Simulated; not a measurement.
# Guessed and relaxed cells of Al₃Ni₂

The guess for Al₃Ni₂ was made by a generator: random cell by space group and Wyckoff sites (Pm-3m, No. 221). Lengths were set from tabulated atomic sizes, so they are only a guess.

POSCAR.start

```
Al Ni
1.0
     4.16977    0.00000    0.00000
     0.00000    4.16977    0.00000
     0.00000    0.00000    4.16977
Al Ni
3 2
Cartesian
  2.0849 0.0000 0.0000
  0.0000 2.0849 0.0000
  0.0000 0.0000 2.0849
  2.0849 2.0849 2.0849
  0.0000 0.0000 0.0000
```

Computed with DFT PBE, scalar-relativistic, plane waves, PAW. Cutoff 420 eV, Gaussian smearing, Γ-centred meshes. Cell and atoms relax first on a coarse mesh and then on a finer one. In between, the cell is made exact in the group found at 0.06 Å. In metals the finer mesh still leaves noise of several meV/atom or more. The steps can't lower the symmetry of their start. Collinear spin, starting moments Ni 2.0 (×2) μB; they died out on the coarse mesh, so the last step has no spin.

POSCAR.end

```
Al Ni
1.0
     4.38438    0.00000    0.00000
     0.00000    4.38438    0.00000
     0.00000    0.00000    4.38438
Al Ni
3 2
Direct
  0.50000 0.00000 0.00000
  0.00000 0.50000 0.00000
  0.00000 0.00000 0.50000
  0.50000 0.50000 0.50000
  0.00000 0.00000 0.00000
```

The symmetry stays Pm-3m (No. 221). The volume per atom grows by 16.2 %, from 14.5 to 16.9 Å³. The shortest distance goes from 2.08 Å (Al–Ni) to 2.19 Å (Al–Ni). The energy falls by about 0.13 eV/atom (the start's value is from the coarse mesh).

```json
{"Volume per atom": "16.86 Å³", "Density": "3.91 g/cm³", "Formation energy": "+0.16 eV/atom", "Gap on the 8×8×8 mesh of the 5-atom cell": "0 eV (a metal)"}
```

Formation energies are uncorrected and refer to the elements' standard structures at the same level. It can't be a ground state, since the elements alone are lower.

The last run used Gaussian smearing of 0.10 eV. Trial moments died out on the coarse mesh, so the last step has no spin; another magnetic start might hold. A structure relaxed within its symmetry needn't be a true minimum. In all, the 3 runs took 51 s on 1 thread of Arm Neoverse V1, on a shared host. Another cell of Al3Ni2 relaxed alike, in P-3m1 (a Materials Project cell), lies 0.77 eV/atom lower, so this cell isn't the stable form at this level.
